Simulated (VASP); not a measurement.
Crystal: YB6.

```
Y B
1.0
     4.11300    0.00000    0.00000
     0.00000    4.11300    0.00000
     0.00000    0.00000    4.11300
Y B
1 6
Direct
  0.00000 0.00000 0.00000
  0.20700 0.50000 0.50000
  0.50000 0.20700 0.50000
  0.79300 0.50000 0.50000
  0.50000 0.79300 0.50000
  0.50000 0.50000 0.20700
  0.50000 0.50000 0.79300
```

* Program: VASP 6.6.1
* Task: relaxation of cell and atoms
* Functional: PBEsol
* Potentials or basis: VASP PAW PBE potentials, release 64 (Y_sv, B)
* Cutoff: 700 eV
* k mesh: 10 × 10 × 10
* Occupations: gaussian, width 0.1 eV
* Spin: no spin polarisation

At the start: pressure -1.7 GPa; volume 9.94 Å³/atom.

Q: Where does the relaxation end?

A: Over 8 steps the energy falls by 35.0 meV/atom and the volume is 9.68 Å³/atom (-2.6 %); space group Pm-3m (No. 221, to 0.05 Å).

Step by step:
```csv
step,energy change (eV),largest force (eV/Å),pressure (GPa),volume (Å³)
1,0.0000,2.2337,-1.69,69.58
2,1.0173,5.9326,-0.07,68.53
3,-0.2280,0.0612,-3.70,69.24
4,-0.2280,0.0131,-3.68,69.25
5,-0.2431,0.0372,1.29,67.28
6,-0.2451,0.0299,-0.03,67.78
7,-0.2450,0.0589,0.05,67.77
8,-0.2452,0.0001,0.00,67.78
```

Final structure:
```yaml
crystal:
  lattice:
    - [4.07721, 0.00000, 0.00000]
    - [0.00000, 4.07721, 0.00000]
    - [0.00000, 0.00000, 4.07721]
  atoms:
    - { symbol: Y, position: [0.00000, 0.00000, 0.00000] }
    - { symbol: B, position: [0.19871, 0.50000, 0.50000] }
    - { symbol: B, position: [0.50000, 0.19871, 0.50000] }
    - { symbol: B, position: [0.80129, 0.50000, 0.50000] }
    - { symbol: B, position: [0.50000, 0.80129, 0.50000] }
    - { symbol: B, position: [0.50000, 0.50000, 0.19871] }
    - { symbol: B, position: [0.50000, 0.50000, 0.80129] }
```

Caveat: the PAW data sets were made with another functional, which shifts forces and pressure a little.

Cost: the PBEsol cell relaxation behind this (7 atoms in its input) needed 53 s on 8 MPI ranks of AMD EPYC 9R45 (Zen 5). Command: `mpirun -np 8 vasp_std > vasp.out`. The host was shared with other jobs.
